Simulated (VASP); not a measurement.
# TlCl: relaxation of cell and atoms with PBE+D3(BJ)

TlCl:

```
Tl Cl
1.0
     0.00000    3.23093    3.23093
     3.23093    0.00000    3.23093
     3.23093    3.23093    0.00000
Tl Cl
1 1
Direct
  0.00000 0.00000 0.00000
  0.50000 0.50000 0.50000
```

The cell comes from a database or a generator and needn't be the stable form of this composition.

```json
{
 "Program": "VASP 6.6.1",
 "Task": "relaxation of cell and atoms",
 "Functional": "PBE",
 "Dispersion": "D3(BJ)",
 "Potentials or basis": "VASP PAW PBE potentials, release 64 (Tl_d, Cl)",
 "Cutoff": "600 eV",
 "k mesh": "8 × 8 × 8",
 "Occupations": "gaussian, width 0.01 eV",
 "Spin": "no spin polarisation",
 "Target pressure": "32 GPa",
 "Dipole correction": "no",
 "Further INCAR settings": "ALGO = Normal; EDIFF = 1e-06; IBRION = 2; EDIFFG = -0.001; NSW = 80; ISIF = 3"
}
```

```
Relaxed volume                                         : 20.45 Å³/atom
Relaxed cell                                           : a = 3.867 Å, b = 3.867 Å, c = 3.867 Å, α = 60.00°, β = 60.00°, γ = 60.00°
Space group after relaxing (to 0.05 Å)                 : Fm-3m (No. 225)
Energy change on relaxing (the enthalpy is what falls) : +838.1 meV/atom
Ionic steps                                            : 51
Pressure after relaxing                                : 32.0 GPa
Band gap on the k mesh                                 : 0.36 eV, direct
Dispersion energy per atom                             : -0.345 eV
```

Step by step:
```csv
step,energy change (eV),largest force (eV/Å),pressure (GPa),volume (Å³)
1,0.0000,0.0000,-0.03,67.45
3,1.0471,0.0000,21.47,44.72
5,1.7138,0.0000,32.66,40.71
7,1.6263,0.0000,31.14,41.15
9,1.6323,0.0000,31.24,41.12
11,1.6328,0.0000,31.23,41.12
13,1.6350,0.0000,31.29,41.11
15,1.6436,0.0000,31.43,41.06
17,1.6786,0.0000,32.05,40.89
19,1.6750,0.0000,31.99,40.91
21,1.6750,0.0000,31.99,40.91
23,1.6750,0.0000,31.99,40.91
25,1.6750,0.0000,31.99,40.91
27,1.6751,0.0000,31.99,40.91
29,1.6751,0.0000,31.99,40.91
31,1.6752,0.0000,31.98,40.90
33,1.6755,0.0000,31.98,40.90
35,1.6767,0.0000,32.01,40.90
37,1.6762,0.0000,32.03,40.90
39,1.6760,0.0000,32.01,40.90
41,1.6755,0.0000,32.02,40.90
43,1.6735,0.0000,31.96,40.91
45,1.6745,0.0000,31.95,40.91
47,1.6748,0.0000,31.98,40.91
49,1.6749,0.0000,31.97,40.91
51,1.6762,0.0000,32.00,40.90
```

Final structure:
```
Tl Cl
1.0
     0.00000    2.73462    2.73462
     2.73462    0.00000    2.73462
     2.73462    2.73462    0.00000
Tl Cl
1 1
Direct
  0.00000 0.00000 0.00000
  0.50000 0.50000 0.50000
```

Levels at points of the mesh, in eV from the valence-band top:
```csv
k point,band 6,band 7,band 8,band 9,band 10,band 11,band 12,band 13,band 14
"(0.00, 0.00, 0.00)",-11.76,-5.41,-5.19,-5.19,-5.19,7.28,7.28,7.28,7.89
"(0.50, 0.00, 0.00)",-11.56,-9.13,-4.30,-4.30,0.00,0.36,2.98,2.98,9.45
"(0.50, 0.50, 0.00)",-11.06,-7.80,-6.19,-6.19,-5.33,4.10,5.06,6.99,6.99
```

It took 10 min on 1 thread of Intel(R) Xeon(R) Platinum 8175M CPU @ 2.50GHz (Skylake/Cascade Lake), on a shared host, peak memory 0.29 GiB.

Caveat: the cell is relaxed towards a set pressure, so the enthalpy falls and the energy may rise; the volume moved by over 15 % at a fixed basis, so the end points are rough; spin-orbit coupling is left out, which as a rule narrows the gap of such compounds by several tenths of an eV. A k mesh can miss the band edges.
